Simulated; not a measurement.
Wanted: the native input for a run.

- Task: electric field gradients
- Functional: PBE
- Potentials or basis: built-in PAW
- Cutoff: 420 eV (not typed: the program's choice for these potentials)
- k mesh: 9 × 9 × 9
- Occupations: cold, width 0.05 eV
- Spin: collinear spin, ferromagnetic start
- Starting moments: [0.0, 1.0] μB
- Hubbard terms: Ni d U = 5 eV
- Hubbard projectors: all-electron-atomic
- Double counting: fll (the default)

The system is ZnNi.

```
Zn Ni
1.0
     2.78698    0.00000    0.00000
     0.00000    2.78698    0.00000
     0.00000    0.00000    2.78698
Zn Ni
1 1
Direct
  0.50000 0.50000 0.50000
  0.00000 0.00000 0.00000
```

The cell isn't the ideal one: volume scaled by 0.88.

These files were run (other wordings do the same):

input.yaml

```yaml
crystal:
  lattice:
    - [2.7869772741, 0.0, 0.0]
    - [0.0, 2.7869772741, 0.0]
    - [0.0, 0.0, 2.7869772741]
  atoms:
    - { symbol: Zn, position: [0.5, 0.5, 0.5] }
    - { symbol: Ni, position: [0.0, 0.0, 0.0], spin: 1.0 }
hamiltonian:
  xc: pbe
  pseudopotentials: { kind: paw }
  hubbard:
    sites: [{ species: Ni, l: d, u_eff: 5.0 }]
    projectors: all-electron-atomic
magnetization:
  spin_polarized: true
kpoints:
  mp_grid: { grid: [9, 9, 9] }
scf:
  occupations: { method: cold, width: 0.05 }
output:
  forces: true
  stress: true
  eigenvalues: true
  efg: {}
  write_density: true
  write_potential: true
  elf: true
  volumetric_format: npy
```

Potentials or basis: built-in PAW.

Command:

```bash
$ dft run input.yaml --threads 1 --pin off --max-ram 2560MiB --backend cpu --events-out ev --progress --plain --runs-dir out
```

Results of the run:

- Pressure: 18.9 GPa
- Band gap on the k mesh: none (metal or under the smearing width)
- Net moment: 0.18 μB per cell
- Absolute moment: 0.19 μB per cell
- Site moments: Zn +0.00; Ni +0.17 μB

Caveat: the magnetic or orbital state may not be the lowest; the U is typed as a test and isn't derived for this compound.

Run time: 7.4 s on 1 thread of AMD EPYC 7B13 (Zen 3), with other jobs on the host, peak memory 0.46 GiB.
